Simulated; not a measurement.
**Yb: predicting SCF behaviour**

System: Yb, a measured crystal structure (space group P6_3/mmc); the cell holds 2 atoms. Source: COD entry 1540221, which need not be the ambient phase.

```yaml
crystal:
  lattice:
    - [3.87990, 0.00000, 0.00000]
    - [-1.93995, 3.36009, 0.00000]
    - [0.00000, 0.00000, 6.38590]
  atoms:
    - { symbol: Yb, position: [0.33333, 0.66667, 0.25000] }
    - { symbol: Yb, position: [0.66667, 0.33333, 0.75000] }
```

Atoms are numbered from 1 in the order listed.

Level of theory: development build ahead of 0.2.0, DFT, r2SCAN, PAW, plane waves, scalar-relativistic.

| Setting | Value |
| --- | --- |
| Plane-wave cutoff | 500 eV |
| k-point mesh | 9×9×5 (Γ-centred) |
| Occupations | Fermi–Dirac smearing, 0.05 eV |
| Spin | collinear, starting moments Yb1 1.00, Yb2 -1.00 μB |

The starting density is a sum of atomic densities. β is the mixing step of the charge; the magnetisation has a step of its own, which the program sets unless it is named.

Spin–orbit coupling is left out, so orbital moments of the f shell are missing. A semilocal functional without U tends to delocalise d and f electrons. The cell's symmetry can hold the f shell in a filling that isn't the lowest. Only one magnetic start was run, with no search, so the state need not be the lowest.

Default run: converged in 46 iterations, non-magnetic, no gap on the k-mesh. The search for lower states is off, and runs that name a mixer don't switch to direct minimisation.

Task: Outcome with linear mixing, β 0.4, Kerker (limit 70 iterations)?

Result: Not converged after 70 iterations. The run falls into a cycle of 2 steps and the residual stays around 4e+01 eV: the energy estimate swings by 21 eV, as each step overshoots and the next one undoes it.

Task: What happens with fixed occupations (limit 70 iterations)?

Result: Converged in 60 iterations: free energy shifted by +14.9 meV/atom, zero-width estimate shifted by +7.1 meV/atom, but the bands overlap, so whole fillings don't suit this cell, pressure -2.6 GPa against -2.4.

Task: Change to Gaussian smearing, width 0.3 eV (limit 70 iterations). Does it converge, and to what?

Result: Converged in 60 iterations: free energy shifted by -39.3 meV/atom, zero-width estimate shifted by +11.8 meV/atom.

Task: Change to mesh with a zero. Does it converge, and to what?

Result: Input refused. invalid value for `kpoints.mp_grid.grid`: each dimension must be in 1..=255

Launched as:
```sh
dft run input.yaml --threads 2 --pin off --max-ram 5120MiB --backend cpu --events-out ev --progress --plain --runs-dir out
```

Machine: 2 threads of Arm Neoverse V1, with other jobs on the host.

Task: Estimate the wall time and peak memory of the default run on this machine.

Result: 2.1 min, 0.59 GiB (46 iterations, 36 k-points after symmetry).
